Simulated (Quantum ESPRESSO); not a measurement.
# InTe (Fm-3m) in Quantum ESPRESSO: convergence with k mesh

Aim: find how far k mesh must go before the results for InTe settle, at PBEsol. This setting moves, with any that are tied to it; all else stays.

Everything below comes from runs of Quantum ESPRESSO 7.5. Logs are shortened: lines on timing, memory, paths and dates and some standing lists are left out, and cuts for length are marked.

### 1 The crystal as given

The structure is cubic, space group Fm-3m (No. 225). Conventional cell: a = 6.160 Å, b = 6.160 Å, c = 6.160 Å, α = 90.00°, β = 90.00°, γ = 90.00°. Te (site symmetry m-3m) has 6 In at 3.08 Å as nearest neighbours. In (site symmetry m-3m) has 6 Te at 3.08 Å as nearest neighbours.

### 2 With k mesh 1 × 1 × 1

Input file pw.in:

```
&CONTROL
  calculation = 'scf'
  prefix = 'pwscf'
  outdir = './tmp'
  pseudo_dir = './pseudo'
  tprnfor = .true.
  tstress = .true.
  disk_io = 'nowf'
/
&SYSTEM
  ibrav = 0
  nat = 2
  ntyp = 2
  ecutwfc = 45
  ecutrho = 360
  nbnd = 16
  occupations = 'smearing'
  smearing = 'fd'
  degauss = 0.00734986
/
&ELECTRONS
  conv_thr = 4d-10
  electron_maxstep = 120
  mixing_beta = 0.5
/
ATOMIC_SPECIES
Te   127.6000 te_pbesol_v1.uspp.F.UPF
In   114.8180 in_pbesol_v1.4.uspp.F.UPF
CELL_PARAMETERS angstrom
   0.0000000000    3.0800000000    3.0800000000
   3.0800000000    0.0000000000    3.0800000000
   3.0800000000    3.0800000000    0.0000000000
ATOMIC_POSITIONS crystal
Te     0.5000000000    0.5000000000    0.5000000000
In     0.0000000000    0.0000000000    0.0000000000
K_POINTS automatic
1 1 1 0 0 0
```

Potentials or basis: GBRV 1.5 PBEsol.

The run is started by

```
$ OMP_NUM_THREADS=1 pw.x -in pw.in > pw.out
```

Run time: 8.7 s. Hardware: 1 thread of Arm Neoverse V1, shared host; peak memory 0.19 GiB.

What came out:

| Property | Result |
| --- | --- |
| Free energy | -2163.3030 eV |
| Pressure | 48.7 GPa |
| Band gap on the k mesh | none (metal or under the smearing width) |

### 3 With k mesh 2 × 2 × 2

Edit pw.in of step 2 so:

```diff
@@ -36,2 +36,2 @@
 K_POINTS automatic
-1 1 1 0 0 0
+2 2 2 0 0 0
```

Potentials or basis: GBRV 1.5 PBEsol.

The run is started by

```
$ OMP_NUM_THREADS=1 pw.x -in pw.in > pw.out
```

It took 9.1 s on 1 thread of Arm Neoverse V1, shared host; peak memory 0.19 GiB.

What came out:

- Free energy: -2171.6784 eV
- Pressure: 5.8 GPa
- Band gap on the k mesh: none (metal or under the smearing width)

### 4 With k mesh 4 × 4 × 4

Edit pw.in of step 3 so:

```diff
@@ -36,2 +36,2 @@
 K_POINTS automatic
-2 2 2 0 0 0
+4 4 4 0 0 0
```

The run is started by

```
$ OMP_NUM_THREADS=1 pw.x -in pw.in > pw.out
```

Run time: 11 s. Hardware: 1 thread of Arm Neoverse V1, shared host; peak memory 0.19 GiB.

What came out:

```
Free energy            : -2172.4295 eV
Pressure               : -1.0 GPa
Band gap on the k mesh : none (metal or under the smearing width)
```

### 5 With k mesh 5 × 5 × 5

Edit pw.in of step 4 so:

```diff
@@ -36,2 +36,2 @@
 K_POINTS automatic
-4 4 4 0 0 0
+5 5 5 0 0 0
```

The run is started by

```
$ OMP_NUM_THREADS=1 pw.x -in pw.in > pw.out
```

It took 13 s on 1 thread of Arm Neoverse V1, shared host; peak memory 0.19 GiB.

What came out:

```yaml
Free_energy: -2172.3134 eV
Pressure: -0.7 GPa
Band_gap_on_the_k_mesh: none (metal or under the smearing width)
```

### 6 With k mesh 6 × 6 × 6

Edit pw.in of step 5 so:

```diff
@@ -36,2 +36,2 @@
 K_POINTS automatic
-5 5 5 0 0 0
+6 6 6 0 0 0
```

Potentials or basis: GBRV 1.5 PBEsol.

The run is started by

```
$ OMP_NUM_THREADS=1 pw.x -in pw.in > pw.out
```

Run time: 16 s. Hardware: 1 thread of Arm Neoverse V1, shared host; peak memory 0.19 GiB.

It converged, with:

```yaml
Free_energy: -2172.3263 eV
Pressure: -0.5 GPa
Band_gap_on_the_k_mesh: none (metal or under the smearing width)
```

### 7 With k mesh 7 × 7 × 7

Edit pw.in of step 6 so:

```diff
@@ -36,2 +36,2 @@
 K_POINTS automatic
-6 6 6 0 0 0
+7 7 7 0 0 0
```

The run is started by

```
$ OMP_NUM_THREADS=1 pw.x -in pw.in > pw.out
```

Run time: 18 s. Hardware: 1 thread of Arm Neoverse V1, shared host; peak memory 0.2 GiB.

Results (log left out):

```
Free energy            : -2172.3305 eV
Pressure               : -0.3 GPa
Band gap on the k mesh : none (metal or under the smearing width)
```

### 8 With k mesh 8 × 8 × 8

Edit pw.in of step 7 so:

```diff
@@ -36,2 +36,2 @@
 K_POINTS automatic
-7 7 7 0 0 0
+8 8 8 0 0 0
```

The run is started by

```
$ OMP_NUM_THREADS=1 pw.x -in pw.in > pw.out
```

Run time: 23 s. Hardware: 1 thread of Arm Neoverse V1, shared host; peak memory 0.2 GiB.

The run converged. Its results:

- Free energy: -2172.3547 eV
- Pressure: -0.4 GPa
- Band gap on the k mesh: none (metal or under the smearing width)

### 9 With k mesh 10 × 10 × 10

Edit pw.in of step 8 so:

```diff
@@ -36,2 +36,2 @@
 K_POINTS automatic
-8 8 8 0 0 0
+10 10 10 0 0 0
```

Potentials or basis: GBRV 1.5 PBEsol.

The run is started by

```
$ OMP_NUM_THREADS=1 pw.x -in pw.in > pw.out
```

It took 33 s on 1 thread of Arm Neoverse V1, shared host; peak memory 0.21 GiB.

Results (log left out):

```
Free energy            : -2172.3717 eV
Pressure               : -0.6 GPa
Band gap on the k mesh : none (metal or under the smearing width)
```

### 10 With k mesh 11 × 11 × 11

Edit pw.in of step 9 so:

```diff
@@ -36,2 +36,2 @@
 K_POINTS automatic
-10 10 10 0 0 0
+11 11 11 0 0 0
```

Potentials or basis: GBRV 1.5 PBEsol.

The run is started by

```
$ OMP_NUM_THREADS=1 pw.x -in pw.in > pw.out
```

pw.out:

```text
This program is part of the open-source Quantum ESPRESSO suite
     for quantum simulation of materials; please cite
         "P. Giannozzi et al., J. Phys.:Condens. Matter 21 395502 (2009);
         "P. Giannozzi et al., J. Phys.:Condens. Matter 29 465901 (2017);
         "P. Giannozzi et al., J. Chem. Phys. 152 154105 (2020);
     in publications or presentations arising from this work. More details at

     Message from routine setup:
     using ibrav=0 with symmetry is DISCOURAGED, use correct ibrav instead

     G-vector sticks info
     --------------------
     sticks:   dense  smooth     PW     G-vecs:    dense   smooth      PW
     Sum        1675     847    253                45527    16145    2733

     Using Slab Decomposition

     bravais-lattice index     =            0
     lattice parameter (alat)  =       8.2312  a.u.
     unit-cell volume          =     394.3472 (a.u.)^3
     number of atoms/cell      =            2
     number of atomic types    =            2
     number of electrons       =        19.00
     number of Kohn-Sham states=           16
     kinetic-energy cutoff     =      45.0000  Ry
     charge density cutoff     =     360.0000  Ry
     scf convergence threshold =      4.0E-10
     mixing beta               =       0.5000
     number of iterations used =            8  plain     mixing
     Exchange-correlation= SLA  PW   PSX  PSC
                           (   1   4  10   8   0   0   0)

     celldm(1)=   8.231227  celldm(2)=   0.000000  celldm(3)=   0.000000
     celldm(4)=   0.000000  celldm(5)=   0.000000  celldm(6)=   0.000000

     crystal axes: (cart. coord. in units of alat)
               a(1) = (   0.000000   0.707107   0.707107 )
               a(2) = (   0.707107   0.000000   0.707107 )
               a(3) = (   0.707107   0.707107   0.000000 )

     reciprocal axes: (cart. coord. in units 2 pi/alat)
               b(1) = ( -0.707107  0.707107  0.707107 )
               b(2) = (  0.707107 -0.707107  0.707107 )
               b(3) = (  0.707107  0.707107 -0.707107 )

     PseudoPot. # 1 for Te read from file:
     te_pbesol_v1.uspp.F.UPF
     Pseudo is Ultrasoft + core correction, Zval =  6.0
     Generated by new atomic code, or converted to UPF format
     Using radial grid of  891 points,  5 beta functions with:
                l(1) =   0
                l(2) =   0
                l(3) =   1
                l(4) =   1
                l(5) =   2
     Q(r) pseudized with  6 coefficients,  rinner =    1.800   1.800   1.800
                                                       1.800   1.800

     PseudoPot. # 2 for In read from file:
     in_pbesol_v1.4.uspp.F.UPF
     Pseudo is Ultrasoft + core correction, Zval = 13.0
     Generated by new atomic code, or converted to UPF format
     Using radial grid of  889 points,  6 beta functions with:
                l(1) =   0
                l(2) =   0
                l(3) =   1
                l(4) =   1
                l(5) =   2
                l(6) =   2
     Q(r) pseudized with  6 coefficients,  rinner =    1.400   1.400   1.400
                                                       1.400   1.400

     atomic species   valence    mass     pseudopotential
     Te                6.00   127.60000     Te( 1.00)
     In               13.00   114.81800     In( 1.00)

     48 Sym. Ops., with inversion, found

   Cartesian axes

     site n.     atom                  positions (alat units)
         1        Te     tau(   1) = (   0.7071068   0.7071068   0.7071068  )
         2        In     tau(   2) = (   0.0000000   0.0000000   0.0000000  )

     number of k points=    56  Fermi-Dirac smearing, width (Ry)=  0.0073
                       cart. coord. in units 2pi/alat
        k(    1) = (   0.0000000   0.0000000   0.0000000), wk =   0.0015026
        k(    2) = (   0.0642824   0.0642824  -0.0642824), wk =   0.0120210
        k(    3) = (   0.1285649   0.1285649  -0.1285649), wk =   0.0120210
        k(    4) = (   0.1928473   0.1928473  -0.1928473), wk =   0.0120210
        k(    5) = (   0.2571297   0.2571297  -0.2571297), wk =   0.0120210
        k(    6) = (   0.3214122   0.3214122  -0.3214122), wk =   0.0120210
[... 48 lines left out ...]
        k(   55) = (  -0.0642824  -0.4499770   0.7071068), wk =   0.0360631
        k(   56) = (   0.0000000  -0.3856946   0.6428243), wk =   0.0360631

     Dense  grid:    45527 G-vectors     FFT dimensions: (  50,  50,  50)

     Smooth grid:    16145 G-vectors     FFT dimensions: (  36,  36,  36)

     Initial potential from superposition of free atoms

     starting charge      17.4998, renormalised to      19.0000
     Starting wfcs are   13 randomized atomic wfcs +    3 random wfcs

     Self-consistent Calculation

     iteration #  1     ecut=    45.00 Ry     beta= 0.50
     Davidson diagonalization with overlap
     ethr =  1.00E-02,  avg # of iterations =  7.1

     total energy              =    -158.98016343 Ry
     estimated scf accuracy    <       1.99038868 Ry
[... 50 lines left out ...]
     iteration #  9     ecut=    45.00 Ry     beta= 0.50
     Davidson diagonalization with overlap
     ethr =  8.74E-11,  avg # of iterations =  2.2

     End of self-consistent calculation

          k = 0.0000 0.0000 0.0000 (  1989 PWs)   bands (ev):

    -6.4701  -6.4701  -6.4432  -6.4432  -6.4432  -4.4902   5.8866   6.5380
     6.5380   6.5380  13.6172  13.6172  13.6172  13.6445  13.6445  13.6445

          k = 0.0643 0.0643-0.0643 (  2016 PWs)   bands (ev):
[... 106 lines left out ...]
    -6.5140  -6.4937  -6.4386  -6.4237  -6.4226  -3.4775   2.1201   4.9442
     6.8139   9.0615  10.3513  10.5129  12.8933  15.1764  15.4108  18.2792

          k = 0.0000-0.2571 0.2571 (  2009 PWs)   bands (ev):

    -6.4950  -6.4908  -6.4416  -6.4296  -6.4259  -3.8033   2.7428   5.2967
     6.9753   9.5019  10.1457  10.6332  12.5904  14.5348  15.1549  17.1716

          k = 0.3857 0.0000-0.0000 (  2008 PWs)   bands (ev):
[... 46 lines left out ...]
    -6.6088  -6.4731  -6.4452  -6.4147  -6.4065  -2.7794   2.2752   3.3976
     5.5094   6.8625  12.1727  12.6537  14.0718  14.6909  17.2536  18.1221

          k = 0.6428-0.0000 0.0000 (  2020 PWs)   bands (ev):

    -6.6599  -6.4625  -6.4518  -6.4005  -6.4005  -2.7438   2.8655   4.2542
     4.9123   4.9123  10.8388  15.0644  15.0644  15.9411  18.5759  20.2645

          k =-0.0000-0.6428 0.6428 (  2014 PWs)   bands (ev):

    -6.6583  -6.4605  -6.4542  -6.4013  -6.4003  -2.6896   2.9365   3.5525
     4.9577   5.4210  11.0298  14.6663  14.8888  15.9642  19.2918  19.2950

          k = 0.2571 0.1286 0.0000 (  2001 PWs)   bands (ev):

    -6.5016  -6.4716  -6.4464  -6.4316  -6.4291  -4.0366   3.4495   5.7660
     6.5170   8.7858  10.5734  12.1980  12.3474  13.7341  15.4469  15.9836

          k = 0.3214 0.1928-0.0643 (  2007 PWs)   bands (ev):
[... 36 lines left out ...]
    -6.5528  -6.4866  -6.4365  -6.4256  -6.4134  -3.1396   1.9148   4.4616
     5.8889   8.5414  10.2149  12.1967  13.2002  15.2284  16.6192  17.1829

          k = 0.0000-0.2571 0.3857 (  2013 PWs)   bands (ev):

    -6.5347  -6.4835  -6.4416  -6.4228  -6.4198  -3.4348   2.2848   4.7826
     6.3458   8.5803  10.4088  11.7459  12.6449  14.7258  16.5143  17.9857

          k = 0.5143 0.1286 0.0000 (  2011 PWs)   bands (ev):

    -6.6085  -6.4612  -6.4553  -6.4108  -6.4076  -3.1054   2.6479   4.7965
     4.8933   6.4083  11.4735  12.9758  14.3287  14.6953  18.5348  19.0304

          k =-0.1286-0.5143 0.6428 (  2015 PWs)   bands (ev):
[... 6 lines left out ...]
    -6.6045  -6.4752  -6.4427  -6.4197  -6.4042  -2.7973   2.2067   3.6828
     4.9566   7.5356  11.4876  12.7490  14.2577  14.8378  16.8257  18.7160

          k = 0.0000-0.3857 0.5143 (  2007 PWs)   bands (ev):

    -6.5814  -6.4825  -6.4336  -6.4282  -6.4080  -2.9013   2.0341   3.8254
     5.3483   8.1159  10.7667  12.8988  13.7112  15.2271  16.1229  17.9492

          k =-0.0643-0.5785 0.7071 (  2023 PWs)   bands (ev):
[... 21 lines left out ...]
    -6.6193  -6.4714  -6.4453  -6.4193  -6.4004  -2.7398   2.5654   3.6575
     4.1554   7.7006  11.5493  12.3499  14.5057  15.7353  16.9872  19.9140

          k = 0.0000-0.3857 0.6428 (  1999 PWs)   bands (ev):

    -6.6109  -6.4763  -6.4365  -6.4279  -6.4004  -2.7261   2.4884   3.5994
     4.1020   8.3303  10.8119  13.1300  13.7662  15.8648  16.5661  19.8028

     the Fermi energy is     8.1360 ev

!    total energy              =    -159.66633667 Ry
     estimated scf accuracy    <          3.2E-11 Ry
     smearing contrib. (-TS)   =      -0.00173191 Ry
     internal energy E=F+TS    =    -159.66460476 Ry

     The total energy is F=E-TS. E is the sum of the following terms:
     one-electron contribution =     -51.40904010 Ry
     hartree contribution      =      38.84728347 Ry
     xc contribution           =     -51.75687903 Ry
     ewald contribution        =     -95.34596911 Ry

     convergence has been achieved in   9 iterations

     Forces acting on atoms (cartesian axes, Ry/au):

     atom    1 type  1   force =     0.00000000    0.00000000    0.00000000
     atom    2 type  2   force =    -0.00000000   -0.00000000    0.00000000

     Total force =     0.000000     Total SCF correction =     0.000000

     Computing stress (Cartesian axis) and pressure

          total   stress  (Ry/bohr**3)                   (kbar)     P=       -5.89
  -0.00004007   0.00000000   0.00000000           -5.89        0.00        0.00
   0.00000000  -0.00004007   0.00000000            0.00       -5.89        0.00
   0.00000000   0.00000000  -0.00004007            0.00        0.00       -5.89

=------------------------------------------------------------------------------=
   JOB DONE.
=------------------------------------------------------------------------------=
```

Run time: 38 s. Hardware: 1 thread of Arm Neoverse V1, shared host; peak memory 0.21 GiB.

Results:

* Free energy: -2172.3712 eV
* Pressure: -0.6 GPa
* Band gap on the k mesh: none (metal or under the smearing width)

### 11 The series at a glance

| k mesh | energy less the tightest run, at zero smearing (meV/atom) | pressure (GPa) | SCF cycles | CPU time (s) | peak memory (GiB) |
| --- | --- | --- | --- | --- | --- |
| 1 × 1 × 1 | 4595.83 | 48.74 | 10 | 8.7 | 0.19 |
| 2 × 2 × 2 | 340.52 | 5.85 | 9 | 9.1 | 0.19 |
| 4 × 4 × 4 | -31.28 | -0.96 | 9 | 11 | 0.19 |
| 5 × 5 × 5 | 36.50 | -0.67 | 9 | 13 | 0.19 |
| 6 × 6 × 6 | 28.32 | -0.53 | 9 | 15 | 0.19 |
| 7 × 7 × 7 | 25.43 | -0.33 | 9 | 18 | 0.2 |
| 8 × 8 × 8 | 10.83 | -0.43 | 9 | 23 | 0.2 |
| 10 × 10 × 10 | -0.52 | -0.58 | 9 | 33 | 0.21 |
| 11 × 11 × 11 | 0.00 | -0.59 | 9 | 38 | 0.21 |

Against the tightest run, the energy stays within 1 meV/atom from 10 × 10 × 10 on; the pressure stays within 0.1 GPa from 10 × 10 × 10 on. Meshes of other sizes hit other points, so gaps and Fermi surfaces needn't settle smoothly. The tightest run that finished is the yardstick and may itself not be fully converged.
